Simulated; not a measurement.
# Ge2Pt: tests of the settings

The task, for Ge2Pt: sweep the occupation rule and width.

Program: an electronic-structure code. Level of theory: DFT PBE, scalar-relativistic, plane waves, PAW. These are calculated values, not measurements.

2 further runs of the same task are left out: 1 for a known fault of the program, 1 set aside as unsound or not needed.

### Step 1. Starting point

Symmetry: Pnnm, No. 58, orthorhombic system. The conventional cell has a = 5.779 Å, b = 6.197 Å, c = 2.914 Å, α = 90.00°, β = 90.00°, γ = 90.00°. Ge (site symmetry m) is surrounded by 1 Ge at 2.50 Å and 3 Pt at 2.52 Å. Pt (site symmetry 2/m) has 6 Ge at 2.52 Å as nearest neighbours.

Structure file:

```
Ge Pt
1.0
     5.77900    0.00000    0.00000
     0.00000    6.19700    0.00000
     0.00000    0.00000    2.91400
Ge Pt
4 2
Direct
  0.17000 0.62500 0.00000
  0.83000 0.37500 0.00000
  0.33000 0.12500 0.50000
  0.67000 0.87500 0.50000
  0.00000 0.00000 0.00000
  0.50000 0.50000 0.50000
```

Source of the structure: the Crystallography Open Database. It is taken as it stands there.

### Step 2. The base input

Input file input.yaml:

```yaml
crystal:
  lattice:
    - [5.779, 0.0, 0.0]
    - [0.0, 6.197, 0.0]
    - [0.0, 0.0, 2.914]
  atoms:
    - { symbol: Ge, position: [0.17, 0.625, 0.0] }
    - { symbol: Ge, position: [0.83, 0.375, 0.0] }
    - { symbol: Ge, position: [0.33, 0.125, 0.5] }
    - { symbol: Ge, position: [0.67, 0.875, 0.5] }
    - { symbol: Pt, position: [0.0, 0.0, 0.0] }
    - { symbol: Pt, position: [0.5, 0.5, 0.5] }
basis:
  ecutwfc: 420
kpoints:
  mp_grid: { grid: [6, 6, 12] }
hamiltonian:
  xc: pbe
scf:
  occupations: { method: gaussian, width: 0.1 }
output:
  forces: true
  stress: true
  eigenvalues: true
  populations: true
```

Its results, from an earlier run: -7037.9828 eV/atom at zero smearing, pressure 6.47 GPa, largest force 0.350 eV/Å, no gap on the mesh, in 7 SCF cycles and 36 s.

### Step 3. Occupation rule and width set to Gaussian 0.05 eV

input.yaml: that of step 2 with these lines changed.

```diff
@@ -19,3 +19,3 @@
 scf:
-  occupations: { method: gaussian, width: 0.1 }
+  occupations: { method: gaussian, width: 0.05 }
 output:
@@ -24,2 +24 @@
   eigenvalues: true
-  populations: true
```

Command:

```sh
dft run input.yaml --threads 1 --pin off --max-ram 2560MiB --backend cpu --events-out ev --progress --plain --runs-dir out
```

Standard output, cut to the lines that bear on the results:

```text
Warning: RAYON_NUM_THREADS=1 ignored (pool sized by the plan → 1); use --threads N
[...]
Pseudopotentials: kind: paw
Pseudopotential: Ge, paw, valence charge 14, recommended cutoff 420 eV (normal), Ge.paw
Pseudopotential: Pt, paw, valence charge 18, recommended cutoff 420 eV (normal), Pt.paw
Functional definition: PBE
[...]
Crystal: 6 atoms, lattice volume = 104.358 Å³
Basis set: ecut = 420 eV, 2031 PW (Γ), exchange–correlation on 80×90×40 points (8 copies of the dense FFT grid, shifted against one another)
Bands: 56, of which v1, the nominal top of the filled ones, is band 46 counted from 1 (45 counted from 0)
Symmetry: 8 space group operations
Space group: Pnnm (ITA 58), of the structure as read, at distance tolerance 4.7e-5 Å
k-points: 112 of 432
[...]
SCF iter   1: F=—  HF=-42227.896142 eV  |F-HF|=—  |Δ(HF+E_count)|=         —  Δρ=3.05e-3  dr2=6.22e-3  ethr=1.77e-3  ⟨swp⟩=6.0  Hψ=21499  notcnv=0  defer=24
[...]
SCF iter   7: F=-42227.898096 eV  HF=-42227.898096 eV  |F-HF|=6.40e-9  |Δ(HF+E_count)|=   1.80e-8  Δρ=4.07e-6  dr2=2.27e-8  ethr=1.09e-10  ⟨swp⟩=7.9  Hψ=22990  notcnv=0
[...]
SCF converged after 7 iterations
Free energy (F): -42227.898096 eV
[...]
E sigma→0 (E₀):  -42227.896521 eV
Entropy (-TS):   -0.003149 eV (-0.525 meV/atom)
Fermi energy:    14.563294 eV
[...]
--- Forces (eV/Å), atoms counted from 1 ---
  atom   1  Ge    -0.31038546     0.15342903     0.00000000
  atom   2  Ge     0.31038546    -0.15342903     0.00000000
  atom   3  Ge     0.31038546     0.15342903     0.00000000
  atom   4  Ge    -0.31038546    -0.15342903    -0.00000000
  atom   5  Pt    -0.00000000     0.00000000    -0.00000000
  atom   6  Pt     0.00000000    -0.00000000     0.00000000
[...]
--- Stress (GPa, compression-positive) ---
        7.340802       0.000000      -0.000000
        0.000000       4.726465       0.000000
       -0.000000       0.000000       7.351188
  P = ⅓ Tr σ = 6.4728 GPa (64.728 kbar)
--- Band table (eV; the first three rows and the last of 112) ---
[...]
```

Wall time 28 s (1 thread of Arm Neoverse V2, shared host); peak memory 0.67 GiB.

Result: -7037.9828 eV/atom at zero smearing, pressure 6.47 GPa, largest force 0.346 eV/Å and no gap on the mesh.

### Step 4. Occupation rule and width set to Gaussian 0.2 eV

input.yaml: that of step 3 with these lines changed.

```diff
@@ -19,3 +19,3 @@
 scf:
-  occupations: { method: gaussian, width: 0.05 }
+  occupations: { method: gaussian, width: 0.2 }
 output:
```

Command:

```sh
dft run input.yaml --threads 1 --pin off --max-ram 2560MiB --backend cpu --events-out ev --progress --plain --runs-dir out
```

Standard output, cut to the lines that bear on the results:

```text
[...]
SCF converged after 7 iterations
Free energy (F): -42227.917063 eV
[...]
E sigma→0 (E₀):  -42227.897263 eV
Entropy (-TS):   -0.039599 eV (-6.600 meV/atom)
Fermi energy:    14.597798 eV
[...]
--- Forces (eV/Å), atoms counted from 1 ---
  atom   1  Ge    -0.32057945     0.16147450     0.00000000
  atom   2  Ge     0.32057945    -0.16147450     0.00000000
  atom   3  Ge     0.32057945     0.16147450     0.00000000
  atom   4  Ge    -0.32057945    -0.16147450    -0.00000000
  atom   5  Pt    -0.00000000    -0.00000000    -0.00000000
  atom   6  Pt     0.00000000    -0.00000000     0.00000000
[...]
--- Stress (GPa, compression-positive) ---
        7.314595       0.000000      -0.000000
        0.000000       4.809377       0.000000
       -0.000000       0.000000       7.264464
  P = ⅓ Tr σ = 6.4628 GPa (64.628 kbar)
--- Band table (eV; the first three rows and the last of 112) ---
[...]
```

Wall time 30 s (1 thread of Arm Neoverse V2, shared host); peak memory 0.67 GiB.

This run gives -7037.9829 eV/atom at zero smearing, pressure 6.46 GPa, largest force 0.359 eV/Å and no gap on the mesh.

### Step 5. Occupation rule and width: Fermi–Dirac 0.1 eV

input.yaml: that of step 4 with these lines changed.

```diff
@@ -19,3 +19,3 @@
 scf:
-  occupations: { method: gaussian, width: 0.2 }
+  occupations: { method: fermi_dirac, width: 0.1 }
 output:
```

Command:

```sh
dft run input.yaml --threads 1 --pin off --max-ram 2560MiB --backend cpu --events-out ev --progress --plain --runs-dir out
```

Standard output, cut to the lines that bear on the results:

```text
Warning: RAYON_NUM_THREADS=1 ignored (pool sized by the plan → 1); use --threads N
[...]
[... 4 set-up lines as earlier in the session ...]
[...]
Crystal: 6 atoms, lattice volume = 104.358 Å³
Basis set: ecut = 420 eV, 2031 PW (Γ), exchange–correlation on 80×90×40 points (8 copies of the dense FFT grid, shifted against one another)
Bands: 56, of which v1, the nominal top of the filled ones, is band 46 counted from 1 (45 counted from 0)
[... 2 set-up lines as earlier in the session ...]
k-points: 112 of 432
[...]
SCF iter   1: F=—  HF=-42227.928194 eV  |F-HF|=—  |Δ(HF+E_count)|=         —  Δρ=2.97e-3  dr2=4.41e-3  ethr=1.77e-3  ⟨swp⟩=5.7  Hψ=21245  notcnv=0  defer=61
[...]
SCF iter   6: F=-42227.930384 eV  HF=-42227.930384 eV  |F-HF|=1.26e-8  |Δ(HF+E_count)|=   3.03e-8  Δρ=4.91e-6  dr2=3.30e-8  ethr=1.09e-10  ⟨swp⟩=7.7  Hψ=22796  notcnv=0
[...]
SCF converged after 6 iterations
Free energy (F): -42227.930384 eV
[...]
E sigma→0 (E₀):  -42227.896843 eV
Entropy (-TS):   -0.067084 eV (-11.181 meV/atom)
Fermi energy:    14.606609 eV
[...]
--- Forces (eV/Å), atoms counted from 1 ---
  atom   1  Ge    -0.32160970     0.16228827     0.00000000
  atom   2  Ge     0.32160970    -0.16228827     0.00000000
  atom   3  Ge     0.32160970     0.16228827     0.00000000
  atom   4  Ge    -0.32160970    -0.16228827    -0.00000000
  atom   5  Pt     0.00000000     0.00000000    -0.00000000
  atom   6  Pt     0.00000000    -0.00000000     0.00000000
[...]
--- Stress (GPa, compression-positive) ---
        7.306423       0.000000      -0.000000
        0.000000       4.840161       0.000000
       -0.000000       0.000000       7.293904
  P = ⅓ Tr σ = 6.4802 GPa (64.802 kbar)
--- Band table (eV; the first three rows and the last of 112) ---
[...]
```

Wall time 26 s (1 thread of Arm Neoverse V2, shared host); peak memory 0.67 GiB.

Read-out: -7037.9828 eV/atom at zero smearing, pressure 6.48 GPa, largest force 0.360 eV/Å and no gap on the mesh.

### Step 6. Occupation rule and width: Fermi–Dirac 0.5 eV

input.yaml: that of step 5 with these lines changed.

```diff
@@ -19,3 +19,3 @@
 scf:
-  occupations: { method: fermi_dirac, width: 0.1 }
+  occupations: { method: fermi_dirac, width: 0.5 }
 output:
```

Command:

```sh
dft run input.yaml --threads 1 --pin off --max-ram 2560MiB --backend cpu --events-out ev --progress --plain --runs-dir out
```

Standard output, cut to the lines that bear on the results:

```text
[...]
SCF converged after 7 iterations
Free energy (F): -42228.770191 eV
[...]
E sigma→0 (E₀):  -42227.877535 eV
Entropy (-TS):   -1.785311 eV (-297.552 meV/atom)
Fermi energy:    14.760842 eV
[...]
--- Forces (eV/Å), atoms counted from 1 ---
  atom   1  Ge    -0.29596660     0.20495140    -0.00000000
  atom   2  Ge     0.29596660    -0.20495140     0.00000000
  atom   3  Ge     0.29596660     0.20495140     0.00000000
  atom   4  Ge    -0.29596660    -0.20495140    -0.00000000
  atom   5  Pt     0.00000000    -0.00000000    -0.00000000
  atom   6  Pt     0.00000000     0.00000000     0.00000000
[...]
--- Stress (GPa, compression-positive) ---
        8.003850       0.000000      -0.000000
        0.000000       6.507247       0.000000
       -0.000000       0.000000       9.760080
  P = ⅓ Tr σ = 8.0904 GPa (80.904 kbar)
--- Band table (eV; the first three rows and the last of 112) ---
[...]
```

Run time: 34 s. Hardware: 1 thread of Arm Neoverse V2, shared host; peak memory 0.73 GiB.

Result: -7037.9796 eV/atom at zero smearing, pressure 8.09 GPa, largest force 0.360 eV/Å and no gap on the mesh.

### Step 7. Occupation rule and width set to Methfessel–Paxton 0.01 eV

input.yaml: that of step 6 with these lines changed.

```diff
@@ -19,3 +19,3 @@
 scf:
-  occupations: { method: fermi_dirac, width: 0.5 }
+  occupations: { method: methfessel_paxton, width: 0.01 }
 output:
```

Command:

```sh
dft run input.yaml --threads 1 --pin off --max-ram 2560MiB --backend cpu --events-out ev --progress --plain --runs-dir out
```

Standard output, cut to the lines that bear on the results:

```text
[...]
SCF converged after 7 iterations
Stability not checked: this state was not tested for a lower state beside it, because cold or Methfessel-Paxton smearing, or corrected tetrahedra, fill the levels in a way that the test cannot read (fill_not_monotonic; see scf.lower_state_search)
Free energy (F): -42227.896077 eV
[...]
E sigma→0 (E₀):  -42227.896057 eV
Entropy (-TS):   -0.000078 eV (-0.013 meV/atom)
Fermi energy:    14.563359 eV
[...]
--- Forces (eV/Å), atoms counted from 1 ---
  atom   1  Ge    -0.31928242     0.15522484     0.00000000
  atom   2  Ge     0.31928242    -0.15522484     0.00000000
  atom   3  Ge     0.31928242     0.15522484     0.00000000
  atom   4  Ge    -0.31928242    -0.15522484    -0.00000000
  atom   5  Pt     0.00000000     0.00000000    -0.00000000
  atom   6  Pt     0.00000000     0.00000000     0.00000000
[...]
--- Stress (GPa, compression-positive) ---
        7.304199       0.000000      -0.000000
        0.000000       4.806560       0.000000
       -0.000000       0.000000       7.286286
  P = ⅓ Tr σ = 6.4657 GPa (64.657 kbar)
--- Band table (eV; the first three rows and the last of 112) ---
[...]
```

Wall time 30 s (1 thread of Arm Neoverse V2, shared host); peak memory 0.67 GiB.

Read-out: -7037.9827 eV/atom at zero smearing, pressure 6.47 GPa, largest force 0.355 eV/Å and no gap on the mesh.

### Step 8. Occupation rule and width: Methfessel–Paxton 0.02 eV

input.yaml: that of step 7 with these lines changed.

```diff
@@ -19,3 +19,3 @@
 scf:
-  occupations: { method: methfessel_paxton, width: 0.01 }
+  occupations: { method: methfessel_paxton, width: 0.02 }
 output:
```

Command:

```sh
dft run input.yaml --threads 1 --pin off --max-ram 2560MiB --backend cpu --events-out ev --progress --plain --runs-dir out
```

Standard output, cut to the lines that bear on the results:

```text
Warning: RAYON_NUM_THREADS=1 ignored (pool sized by the plan → 1); use --threads N
[...]
[... 4 set-up lines as earlier in the session ...]
[...]
Crystal: 6 atoms, lattice volume = 104.358 Å³
Basis set: ecut = 420 eV, 2031 PW (Γ), exchange–correlation on 80×90×40 points (8 copies of the dense FFT grid, shifted against one another)
Bands: 56, of which v1, the nominal top of the filled ones, is band 46 counted from 1 (45 counted from 0)
[... 2 set-up lines as earlier in the session ...]
k-points: 112 of 432
[...]
SCF iter   1: F=—  HF=-42227.894088 eV  |F-HF|=—  |Δ(HF+E_count)|=         —  Δρ=3.01e-3  dr2=5.45e-3  ethr=1.77e-3  ⟨swp⟩=6.1  Hψ=21401  notcnv=0  defer=3
[...]
SCF converged after 7 iterations
Stability not checked: this state was not tested for a lower state beside it, because cold or Methfessel-Paxton smearing, or corrected tetrahedra, fill the levels in a way that the test cannot read (fill_not_monotonic; see scf.lower_state_search)
Free energy (F): -42227.896152 eV
[...]
E sigma→0 (E₀):  -42227.896115 eV
Entropy (-TS):   -0.000149 eV (-0.025 meV/atom)
Fermi energy:    14.562307 eV
[...]
--- Forces (eV/Å), atoms counted from 1 ---
  atom   1  Ge    -0.31772294     0.15404348     0.00000000
  atom   2  Ge     0.31772294    -0.15404348     0.00000000
  atom   3  Ge     0.31772294     0.15404348     0.00000000
  atom   4  Ge    -0.31772294    -0.15404348    -0.00000000
  atom   5  Pt     0.00000000    -0.00000000    -0.00000000
  atom   6  Pt     0.00000000    -0.00000000     0.00000000
[...]
--- Stress (GPa, compression-positive) ---
        7.316646       0.000000      -0.000000
        0.000000       4.775345       0.000000
       -0.000000       0.000000       7.303685
  P = ⅓ Tr σ = 6.4652 GPa (64.652 kbar)
--- Band table (eV; the first three rows and the last of 112) ---
[...]
```

Run time: 30 s. Hardware: 1 thread of Arm Neoverse V2, shared host; peak memory 0.67 GiB.

This run gives -7037.9827 eV/atom at zero smearing, pressure 6.47 GPa, largest force 0.353 eV/Å and no gap on the mesh.

[end of part 1 of 2]
